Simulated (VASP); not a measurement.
# BN: GW0, energies updated in G on LDA, bands on a path

BN, P6_3/mmc (no. 194), 4 atoms in the cell. LDA, GW bands on a path; PAW potentials N_GW, B_GW (LDA set).

GW scheme: evGW0; Iterations: 3; Orbital cutoff (eV): 500; Response cutoff (eV): 160; Empty bands, in units of the plane waves under the response cutoff: 1; Frequency points: 96.

## Input

INCAR.step1:
```
  PREC = Accurate
  ENCUT = 500
  ISMEAR = 0
  SIGMA = 0.05
  LASPH = True
  LREAL = False
  GGA = CA
  ALGO = Normal
  EDIFF = 1E-8
  NELM = 150
  LWAVE = True
  LCHARG = False
  KPAR = 4
```

INCAR.step2, as INCAR.step1 but for:
```
- ALGO = Normal
- NELM = 150
+ ALGO = Exact
+ NELM = 1
+ ISTART = 1
+ NBANDS = 176
+ LOPTICS = True
```

INCAR.step3:
```
  PREC = Accurate
  ENCUT = 500
  ISMEAR = 0
  SIGMA = 0.05
  LASPH = True
  LREAL = False
  GGA = CA
  ALGO = EVGW0
  NBANDS = 176
  NBANDSGW = 16
  ENCUTGW = 160
  NOMEGA = 96
  PRECFOCK = Fast
  ISTART = 1
  LWAVE = False
  LCHARG = False
  NELMGW = 3
  OMEGAMAX = 20
  KPAR = 4
```

KPOINTS:
```
k-points
0
Gamma
  6 6 2
```

KPOINTS_OPT:
```
path GMKGALHA,LM,KH
12
line-mode
reciprocal
 0.0000000000  0.0000000000  0.0000000000  G
 0.5000000000  0.0000000000  0.0000000000  M

 0.5000000000  0.0000000000  0.0000000000  M
 0.3333333333  0.3333333333  0.0000000000  K

 0.3333333333  0.3333333333  0.0000000000  K
 0.0000000000  0.0000000000  0.0000000000  G

 0.0000000000  0.0000000000  0.0000000000  G
 0.0000000000  0.0000000000  0.5000000000  A

 0.0000000000  0.0000000000  0.5000000000  A
 0.5000000000  0.0000000000  0.5000000000  L

 0.5000000000  0.0000000000  0.5000000000  L
 0.3333333333  0.3333333333  0.5000000000  H

 0.3333333333  0.3333333333  0.5000000000  H
 0.0000000000  0.0000000000  0.5000000000  A

 0.5000000000  0.0000000000  0.5000000000  L
 0.5000000000  0.0000000000  0.0000000000  M

 0.3333333333  0.3333333333  0.0000000000  K
 0.3333333333  0.3333333333  0.5000000000  H
```

POSCAR:
```
BN
1.0
    2.4982400000      0.0000000000      0.0000000000
   -1.2491200000      2.1635393048      0.0000000000
    0.0000000000      0.0000000000      6.6357000000
N B
2 2
Direct
    0.6666666667      0.3333333333      0.2500000000
    0.3333333333      0.6666666667      0.7500000000
    0.6666666667      0.3333333333      0.7500000000
    0.3333333333      0.6666666667      0.2500000000
```

Commands (each step's output is kept before the next begins):
```
cat potpaw_LDA.64/N_GW/POTCAR potpaw_LDA.64/B_GW/POTCAR > POTCAR
cp INCAR.step1 INCAR
mpirun -np 4 vasp_std > vasp.out
rm KPOINTS_OPT
cp INCAR.step2 INCAR
mpirun -np 4 vasp_std > vasp.out
cp INCAR.step3 INCAR
mpirun -np 4 vasp_std > vasp.out
```

## Result

- Quasiparticle gap on the path (eV): 6.04
- Starting gap on the path (eV): 4.05
- Direct quasiparticle gap on the path (eV): 6.58
- Direct starting gap on the path (eV): 4.53
- Correction of the gap between the band edges on the mesh (eV): 1.99
- Shift of the valence top (eV): -0.86
- Shift of the conduction bottom (eV): 1.13

Band edges at the points of the path that lie on the mesh, from the valence top (eV):

| point | highest filled, start | highest filled, quasiparticle | lowest empty, start | lowest empty, quasiparticle |
|---|---|---|---|---|
| G | -1.34 | -1.68 | 4.89 | 6.56 |
| M | -0.48 | -0.54 | 4.05 | 6.04 |
| K | -0.14 | -0.14 | 4.71 | 6.84 |
| A | -1.36 | -1.70 | 7.32 | 9.29 |
| L | -0.99 | -1.10 | 4.54 | 6.58 |
| H | -0.05 | -0.05 | 4.48 | 6.58 |

The bands on the path are those of LDA moved by quasiparticle shifts. At path points that lie on the mesh the shifts are the computed ones, and between them they are interpolated.

Limits: the gap still moves in the last iteration.

VASP 6.6.1 took 161 s on 4 cores (Intel Xeon Platinum 8375C @ 2.90GHz (Ice Lake)), a shared host.
